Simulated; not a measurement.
Where the states of IrW lie

```yaml
crystal:
  lattice:
    - [4.46947, 0.00000, 0.00000]
    - [0.00000, 2.77296, 0.00000]
    - [0.00000, 0.00000, 4.82512]
  atoms:
    - { symbol: Ir, position: [0.25000, 0.50000, 0.32243] }
    - { symbol: Ir, position: [0.75000, 0.50000, 0.67757] }
    - { symbol: W, position: [0.25000, 0.00000, 0.82738] }
    - { symbol: W, position: [0.75000, 0.00000, 0.17262] }
```

Structure from Materials Project entry mp-30744 (possibly hypothetical), not relaxed further.

Spin–orbit coupling is left out, though it moves levels of the heavy atoms by tenths of an eV or more.

All numbers below come from an electronic-structure code, DFT, r2SCAN, all-electron LAPW, scalar-relativistic.

The runs use a Γ-centred 8×13×8 k mesh, Fermi–Dirac smearing of 0.08 eV, basis error target 1 meV/atom, no spin polarisation.

States per eV and cell, averaged over 0.4 eV, from -9.8 to 6.0 eV, with energies (bin centres) from the Fermi level; empty bins are left out. The partial columns, the largest 3 alone, are projections on Löwdin-orthogonalised atomic shells (those that the program's projection atoms carry: the occupied ones and, for some elements, an empty d or f shell; other empty shells have no column), summed over atoms of an element. Weights on diffuse s and p shells depend on that basis and aren't pure angular character.

| E (eV) | total | Ir 5d | W 5d | Ir 6s |
| --- | --- | --- | --- | --- |
| -9.7 | 0.18 | 0.00 | 0.00 | 0.08 |
| -9.3 | 0.25 | 0.00 | 0.00 | 0.11 |
| -8.9 | 0.32 | 0.01 | 0.01 | 0.15 |
| -8.5 | 0.40 | 0.01 | 0.02 | 0.19 |
| -8.1 | 0.49 | 0.03 | 0.03 | 0.22 |
| -7.7 | 0.65 | 0.06 | 0.06 | 0.27 |
| -7.3 | 1.09 | 0.19 | 0.18 | 0.40 |
| -6.9 | 2.67 | 0.90 | 0.73 | 0.59 |
| -6.5 | 3.22 | 1.40 | 0.92 | 0.42 |
| -6.1 | 4.11 | 2.09 | 1.25 | 0.31 |
| -5.7 | 4.32 | 2.43 | 1.34 | 0.21 |
| -5.3 | 3.18 | 1.84 | 1.02 | 0.13 |
| -4.9 | 4.89 | 3.11 | 1.37 | 0.15 |
| -4.5 | 4.12 | 2.88 | 0.98 | 0.08 |
| -4.1 | 4.57 | 2.95 | 1.29 | 0.13 |
| -3.7 | 3.22 | 2.10 | 0.86 | 0.08 |
| -3.3 | 3.92 | 2.68 | 0.96 | 0.11 |
| -2.9 | 4.77 | 3.05 | 1.37 | 0.14 |
| -2.5 | 5.73 | 3.56 | 1.69 | 0.17 |
| -2.1 | 5.02 | 2.86 | 1.72 | 0.12 |
| -1.7 | 2.97 | 1.46 | 1.21 | 0.08 |
| -1.3 | 4.88 | 2.08 | 2.32 | 0.12 |
| -0.9 | 4.62 | 1.72 | 2.37 | 0.09 |
| -0.5 | 3.48 | 1.09 | 1.91 | 0.08 |
| -0.1 | 2.58 | 0.82 | 1.39 | 0.05 |
| 0.3 | 1.81 | 0.58 | 1.01 | 0.03 |
| 0.7 | 1.51 | 0.48 | 0.88 | 0.02 |
| 1.1 | 1.86 | 0.67 | 1.08 | 0.02 |
| 1.5 | 2.63 | 1.02 | 1.46 | 0.05 |
| 1.9 | 3.36 | 1.30 | 1.85 | 0.09 |
| 2.3 | 3.92 | 1.30 | 2.33 | 0.10 |
| 2.7 | 3.55 | 0.90 | 2.38 | 0.09 |
| 3.1 | 2.88 | 0.68 | 1.90 | 0.12 |
| 3.5 | 4.03 | 0.83 | 2.83 | 0.12 |
| 3.9 | 4.26 | 0.86 | 3.01 | 0.11 |
| 4.3 | 2.35 | 0.41 | 1.51 | 0.10 |
| 4.7 | 1.43 | 0.21 | 0.76 | 0.11 |
| 5.1 | 1.21 | 0.16 | 0.54 | 0.12 |
| 5.5 | 1.10 | 0.13 | 0.39 | 0.14 |
| 5.9 | 1.04 | 0.10 | 0.31 | 0.14 |

Task: Which of the resolved shells contributes most within 0.3 eV of the Fermi level?

Result: W 5d, with 54 % of all states there; Ir 5d follows with 32 %.

Task: Where is the centre of the filled Ir 5d states between -14 eV and the top of the filled states?

Result: -3.61 eV from the Fermi level.

Timing: the run behind this (4 atoms in its input) needed 8.3 min of wall time on one thread (processor not recorded). The program was a development build.
